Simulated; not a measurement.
**CaGe2: how the energy converges with the cutoff**

CaGe2, R-3m, a = 3.975 Å, c = 15.743 Å. The structure is a Materials Project entry; whether it is the stable form wasn't checked. The program: PBE, PAW, cutoff varied, Γ-centred 12×12×12 mesh on 3 atoms, Gaussian smearing 0.10 eV; no spin polarisation. Single points at one geometry, the cutoff alone changed; ΔE is the energy at zero smearing over the run at 600 eV (runs within 0.3 meV/atom of it are left out). The runs up to 350 eV lie under the cutoff recommended for these PAW datasets.

| cutoff (eV) | ΔE (meV/atom) |
| --- | --- |
| 200 | 6162.59 |
| 250 | 886.90 |
| 300 | 94.45 |
| 350 | ? |
| 420 | 0.86 |

Task: Assume ΔE falls exponentially with the cutoff, fit y = ln ΔE against x, the cutoff in eV, to the other rows, and predict the missing value.

Result: y = 8.726, 6.788, 4.548, -0.151. Means x = 292.5, y = 4.9778; Σ(Δx)² = 26675, ΣΔxΔy = -1081; the slope is their ratio. y = 16.83 − 0.04052 x, a factor of ten per 57 eV. At 350 eV this gives ΔE = 14.13 meV/atom. The run gave 6.76, a ratio of 2.09. Between neighbouring rows the decay runs from a factor of ten per 44 eV to one per 78 eV, so one exponential is only a rough guide. The fast fall gives way to a slow tail.

Time and hardware: 7 of the runs behind this (PBE single point; inputs of 3 atoms) needed 4.2 to 15 s of wall time each (median 6.3 s), on 2 threads (processor not recorded). The program was a development build.
